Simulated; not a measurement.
The system is BeSe.

```xyz
2
Lattice="0.0000 2.5350 2.5350 2.5350 0.0000 2.5350 2.5350 2.5350 0.0000" Properties=species:S:1:pos:R:3 pbc="T T T"
Se    3.8025    3.8025    3.8025
Be    0.0000    0.0000    0.0000
```

Base run:

- Program: an electronic-structure code
- Functional: HSE06
- Potentials or basis: all-electron PAW datasets made for the crystal
- Cutoff: 380 eV (chosen from the basis error)
- k mesh: 6 × 6 × 6
- Occupations: fermi-dirac, width 0.05 eV
- Spin: no spin polarisation

Its results: band gap on the k mesh 3.36 eV, indirect (least direct gap 5.81 eV); pressure 4.0 GPa.

Task: The run is repeated on the same cell with these changes: functional from HSE06 to PBE0. What comes out?

Result: Band gap on the k mesh 4.05 eV, indirect (least direct gap 6.49 eV); pressure 4.0 GPa.

A k mesh can miss the band edges.

Wall-clock times with 2 atoms in the input: HSE06 single point, 70 s; PBE0 single point, 97 s. They ran on one thread of Intel Xeon at 2.7 GHz. Each time covers all that its run computed. The hosts were shared with other jobs. The program was a development build.
